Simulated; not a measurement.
## Calculated with an electronic-structure code: ThSiO4, relaxation

The input file (plane waves):

```yaml
crystal:
  lattice:
    - [-3.539601, 3.539601, 3.195754]
    - [3.539601, -3.539601, 3.195754]
    - [3.539601, 3.539601, -3.195754]
  atoms:
    - { symbol: Th, position: [0.0, 0.0, 0.0] }
    - { symbol: Th, position: [0.75, 0.25, 0.5] }
    - { symbol: O, position: [0.513, 0.347, 0.166] }
    - { symbol: O, position: [0.097, 0.431, 0.334] }
    - { symbol: O, position: [0.181, 0.347, 0.834] }
    - { symbol: O, position: [0.097, 0.763, 0.666] }
    - { symbol: O, position: [0.237, 0.903, 0.334] }
    - { symbol: O, position: [0.653, 0.487, 0.834] }
    - { symbol: O, position: [0.569, 0.903, 0.666] }
    - { symbol: O, position: [0.653, 0.819, 0.166] }
    - { symbol: Si, position: [0.5, 0.5, 0.0] }
    - { symbol: Si, position: [0.25, 0.75, 0.5] }
  symmetry: { tolerance: 0.0003 }
kpoints:
  mp_grid: { grid: [4, 4, 4], shift: [0, 0, 0] }
magnetization:
  spin_polarized: false
scf:
  occupations: { method: fermi_dirac }
  lower_state_search: "off"
hamiltonian:
  pseudopotentials: { kind: paw }
  xc: lda
  hubbard:
    projectors: all-electron-ortho-atomic
    sites:
      - { species: Th, l: f, u_eff: 2.25 }
      - { species: O, l: p, u_eff: 2.87 }
basis:
  ecutwfc: 420
  fft_grid_basis: typed
relax:
  max_steps: 60
  cell: { p_target: 0.0 }
output:
  forces: true
  stress: true
  eigenvalues: true
  bader: true
  populations: true
  elf: true
  write_potential: true
  volumetric_format: npy
  dos:
    e_range: [-12, 8]
    de: 0.05
    projected: { site_lists: { O: [O], Si: [Si], Th: [Th] } }
  write_density: true
checkpoint:
  read: saved_state
```

The command:

```bash
dft run input.yaml --threads 2 --pin off --max-ram 2560MiB --backend cpu --events-out ev --progress --plain --runs-dir out
```

Origin of the cell: a database entry, scaled a little.

The smearing width isn't typed, so it takes its default of 0.1 eV.

The saved state is a converged single point of the same cell.

Steps («new basis» is an SCF on plane waves selected anew at the same cell):

```tsv
step	ΔF (meV/atom)	max force component (eV/Å)	P (GPa)	volume (Å³)	SCF iterations	step was
1	0.0	4.427	8.81	160.16	6	accepted
2	-110.7	1.360	22.73	145.75	7	accepted
3	-174.1	0.756	4.63	156.14	6	accepted
4	-180.8	0.088	-0.04	158.49	6	accepted
5	-181.0	0.037	-0.04	158.43	4	accepted
6	-181.2	0.001	0.02	158.28	5	accepted
7	-180.5	0.001	-0.04	158.28	5	new basis
8	-180.5	0.002	-0.01	158.28	3	accepted
9	-180.5	0.002	-0.01	158.28	5	new basis
```

The starting structure.

Space group I4_1/amd (No. 141); the run's cell has a = 5.939 Å, b = 5.939 Å, c = 5.939 Å, α = 106.83°, β = 106.83°, γ = 114.89°. Shortest distances: O–Si 1.53 Å, O–O 2.35 Å, O–Th 2.44 Å, Si–Th 3.20 Å.

After:

Space group I4_1/amd (No. 141); the run's cell has a = 5.921 Å, b = 5.921 Å, c = 5.921 Å, α = 106.40°, β = 106.40°, γ = 115.80°. Shortest distances: O–Si 1.62 Å, O–Th 2.36 Å, O–O 2.49 Å, Si–Th 3.15 Å.

```
CELL_PARAMETERS angstrom
-3.54639 3.54639 3.14628
3.54639 -3.54639 3.14628
3.54639 3.54639 -3.14628
ATOMIC_POSITIONS crystal
Th 0.00000 0.00000 0.00000
Th 0.75000 0.25000 0.50000
O 0.51079 0.33498 0.17581
O 0.08498 0.40917 0.32419
O 0.15917 0.33498 0.82419
O 0.08498 0.76079 0.67581
O 0.23921 0.91502 0.32419
O 0.66502 0.48921 0.82419
O 0.59083 0.91502 0.67581
O 0.66502 0.84083 0.17581
Si 0.50000 0.50000 0.00000
Si 0.25000 0.75000 0.50000
```

- Free energy lowered by: 180.5 meV/atom
- Volume change: -1.17 %
- Final pressure: -0.01 GPa
- Relaxation steps listed: 9

Caveats: no spin-orbit coupling, though heavy elements are present; the database entry stands far from equilibrium and may be faulty; the relaxation held the start's symmetry, so the end may be a saddle point.

The run took 2.5 min on 2 threads of Arm Neoverse N1 (shared host), peak memory 0.58 GiB, from a saved density.
